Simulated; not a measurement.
Sr3SnO:

```
Sn Sr O
1.0
     5.12000    0.00000    0.00000
     0.00000    5.12000    0.00000
     0.00000    0.00000    5.12000
Sn Sr O
1 3 1
Direct
  0.00000 0.00000 0.00000
  0.50000 0.50000 0.00000
  0.50000 0.00000 0.50000
  0.00000 0.50000 0.50000
  0.50000 0.50000 0.50000
```

| Item | Value |
| --- | --- |
| Program | unnamed code |
| Task | relaxation of cell and atoms |
| Functional | revPBE |
| Dispersion | D4 |
| Potentials or basis | built-in PAW |
| Cutoff | 420 eV (not typed: the program's choice for these potentials) |
| k mesh | 5 × 5 × 5 |
| Occupations | fermi-dirac, width 0.05 eV |
| Spin | no spin polarisation |

At the start: volume 26.84 Å³/atom.

Q: How do energy, volume and symmetry change on relaxing?

A: It ends after 4 steps and the volume is 27.48 Å³/atom (+2.4 %); space group Pm-3m (No. 221, to 0.05 Å).

Step by step:
| step | energy change (eV) | largest force (eV/Å) | volume (Å³) |
| --- | --- | --- | --- |
| 1 | 0.0000 | 0.0000 | 134.22 |
| 2 | -0.0050 | 0.0000 | 138.97 |
| 3 | -0.0085 | 0.0000 | 137.40 |
| 4 | -0.0104 | 0.0000 | 137.40 |

Final structure:
```
CELL_PARAMETERS angstrom
5.16009 0.00000 0.00000
0.00000 5.16009 0.00000
0.00000 0.00000 5.16009
ATOMIC_POSITIONS crystal
Sn 0.00000 0.00000 0.00000
Sr 0.50000 0.50000 0.00000
Sr 0.50000 0.00000 0.50000
Sr 0.00000 0.50000 0.50000
O 0.50000 0.50000 0.50000
```

Caveat: the plane-wave basis is chosen anew once the cell has moved, so the energies of steps on either side of that aren't comparable; the PAW data sets come from PBE, with cores solved anew for the run's functional, which leaves a small shift of forces and pressure.

The revPBE+D4 cell relaxation behind this (5 atoms in its input) took 12 s (wall time) on 2 threads of Intel Xeon at 2.5 GHz (Skylake/Cascade Lake), with a peak memory of 0.43 GiB. The command was `dft run input.yaml --threads 2 --pin off --max-ram 5632MiB --backend cpu --events-out ev --progress --plain --runs-dir out`. The host was shared with other jobs. The program was a development build.
